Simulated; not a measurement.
**Where the states of InSb lie**

```cif
data_structure
_symmetry_space_group_name_H-M 'P 1'
_symmetry_Int_Tables_number 1
_cell_length_a 4.5808
_cell_length_b 4.5808
_cell_length_c 4.5808
_cell_angle_alpha 60.000
_cell_angle_beta 60.000
_cell_angle_gamma 60.000
_cell_volume 67.97
loop_
_atom_site_label
_atom_site_type_symbol
_atom_site_fract_x
_atom_site_fract_y
_atom_site_fract_z
_atom_site_occupancy
In1 In 0.00000 0.00000 0.00000 1
Sb1 Sb 0.75000 0.75000 0.75000 1
```

The runs use the primitive cell with vectors (0.000, 3.239, 3.239), (3.239, 0.000, 3.239), (3.239, 3.239, 0.000) Å, to which the k mesh refers.

The cell is COD entry 9008853, as deposited and not checked against the literature; nothing was relaxed.

Spin–orbit coupling is left out, though it moves levels of the heavy atoms by tenths of an eV or more.

Theory: DFT, PBE, all-electron LAPW, scalar-relativistic.

The runs use a Γ-centred 9×9×9 k mesh, Fermi–Dirac smearing of 0.05 eV, basis error target 0.25 meV/atom, no spin polarisation.

States per eV and cell, averaged over 0.4 eV, from -9.8 to 2.4 eV, with energies (bin centres) from the Fermi level; empty bins are left out. 

| E (eV) | total |
| --- | --- |
| -9.7 | 0.95 |
| -9.3 | 1.73 |
| -8.9 | 1.44 |
| -6.1 | 0.01 |
| -5.7 | 1.95 |
| -5.3 | 1.13 |
| -4.9 | 0.61 |
| -4.5 | 0.39 |
| -4.1 | 0.29 |
| -3.7 | 0.20 |
| -3.3 | 0.25 |
| -2.9 | 1.66 |
| -2.5 | 1.58 |
| -2.1 | 2.00 |
| -1.7 | 1.84 |
| -1.3 | 1.68 |
| -0.9 | 0.97 |
| -0.5 | 0.39 |
| -0.1 | 0.06 |
| 0.3 | 0.00 |
| 0.7 | 0.08 |
| 1.1 | 0.39 |
| 1.5 | 1.31 |
| 1.9 | 2.22 |
| 2.3 | 1.17 |

The run behind this (2 atoms in its input) took 35 s of wall time on one thread (processor not recorded). The program was a development build.
